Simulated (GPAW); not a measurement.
Runs of GPAW 26.7.0 on SiMo3. The structure is cubic, space group Pm-3n (No. 223). Conventional cell: a = 4.889 Å, b = 4.889 Å, c = 4.889 Å, α = 90.00°, β = 90.00°, γ = 90.00°. Around Mo (site symmetry -4m2) lie 2 Mo at 2.44 Å and 4 Si at 2.73 Å. Si (site symmetry m-3) has 12 Mo at 2.73 Å as nearest neighbours. 

```tsv
level	gap on the mesh (eV)	pressure (GPa)	relaxed volume (Å³/atom)
PBEsol+D3(BJ)+ATM	none	0.0	14.09
PBEsol+D4	none	0.2	14.20
PBEsol+D3(BJ)	none	0.0	(a)
PBEsol+D3	none	0.0	14.07
PBEsol	none	0.0	(b)
```

Alike in all rows: task relaxation of cell and atoms; potentials or basis PAW data sets generated in the run's folder for this functional, pw; no spin polarisation; cell relaxed; k mesh 4 × 4 × 4; cutoff (eV) 600; smearing fermi-dirac 0.05 eV.

**Question.** Estimate the missing entries.

**Answer.** (a) 14.01; (b) 14.40.

Caveats: the real-space grid changes only in steps as the cell moves; pairwise dispersion overbinds metals, which lowers pressure and volume (some runs).

A k mesh can miss the band edges, and the runs leave out spin-orbit coupling on Mo.

A gap of «none» marks a metal or a gap under the smearing width.

Timing: 5 timed runs behind this (inputs of 8 atoms) took 2 to 2.6 min of wall time each (median 2.5 min), on one thread of AMD EPYC 7R43 (Zen 3). For example: PBEsol cell relaxation, 2 min; PBEsol+D3(BJ) cell relaxation, 2.6 min. Each time covers all that its run computed. The hosts were shared with other jobs, which can slow a run.
